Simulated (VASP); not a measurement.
A run of VASP 6.6.1 is set up as follows.

Contents of INCAR:

```
PREC = Accurate
ENCUT = 520
EDIFF = 1E-6
ISMEAR = 0
SIGMA = 0.05
LREAL = F
LASPH = T
NELM = 100
ALGO = Normal
ISIF = 2
LWAVE = F
LCHARG = F
ISPIN = 2
MAGMOM = 2 -1 0 0 0 0
LORBIT = 11
LMAXMIX = 4
LDAU = T
LDAUTYPE = 2
LDAUL = 2 -1
LDAUU = 2 0
LDAUJ = 0 0
LDAUPRINT = 1
GGA = PE
IVDW = 12
NBANDS = 38
```

KPOINTS

```
Automatic mesh
0
Gamma
  5 7 5
```

Contents of POSCAR:

```
VO2
1.0
    5.0241500000      0.0000000000      0.0000000000
    0.0000000000      3.0671940000      0.0000000000
   -1.5529080000      0.0000000000      4.8032290000
V O
2 4
Direct
    0.0000000000      0.0000000000      0.0000000000
    0.5000000000      0.5000000000      0.0000000000
    0.2616710000      0.0000000000      0.7989200000
    0.7616710000      0.5000000000      0.7989200000
    0.7383290000      0.0000000000      0.2010800000
    0.2383290000      0.5000000000      0.2010800000
```

Contents of KPOINTS_OPT:

```
path GYHCEM1AXH1,MDZ,YD
10
line-mode
reciprocal
 0.0000000000  0.0000000000  0.0000000000  G
 0.0000000000  0.0000000000  0.5000000000  Y

 0.0000000000  0.0000000000  0.5000000000  Y
-0.3831754712  0.0000000000  0.6184352089  H

-0.3831754712  0.0000000000  0.6184352089  H
-0.5000000000  0.0000000000  0.5000000000  C

-0.5000000000  0.0000000000  0.5000000000  C
-0.5000000000  0.5000000000  0.5000000000  E

-0.5000000000  0.5000000000  0.5000000000  E
-0.6168245288  0.5000000000  0.3815647911  M1

-0.6168245288  0.5000000000  0.3815647911  M1
-0.5000000000  0.5000000000  0.0000000000  A

-0.5000000000  0.5000000000  0.0000000000  A
-0.5000000000  0.0000000000  0.0000000000  X

-0.5000000000  0.0000000000  0.0000000000  X
-0.6168245288  0.0000000000  0.3815647911  H1

-0.3831754712  0.5000000000  0.6184352089  M
 0.0000000000  0.5000000000  0.5000000000  D

 0.0000000000  0.5000000000  0.5000000000  D
 0.0000000000  0.5000000000  0.0000000000  Z

 0.0000000000  0.0000000000  0.5000000000  Y
 0.0000000000  0.5000000000  0.5000000000  D
```

Potentials or basis: VASP PAW PBE potentials, release 64 (V_sv, O).

Command:

```sh
$ cat potpaw_PBE.64/V_sv/POTCAR potpaw_PBE.64/O/POTCAR > POTCAR
$ mpirun -np 1 vasp_std > vasp.out
```

Question: Estimate the band gap along the path.

Answer: 0.56 eV.

Question: Estimate the net moment.

Answer: 2.00 μB per cell.

Forces in eV/Å, atoms in the order of the input:
```
V    0.000  0.000  0.000
V    0.000  0.000  0.000
O   -0.024  0.000  0.275
O   -0.024  0.000  0.276
O    0.024  0.000 -0.275
O    0.024  0.000 -0.276
```

The state reached can hang on the start; a lower one may exist.

The PBE+D3(BJ)+U band structure behind this (6 atoms in its input) took 11 min of wall time on one MPI rank of Intel Xeon Platinum 8259CL (Skylake/Cascade Lake). The host was shared with other jobs, which can slow a run.
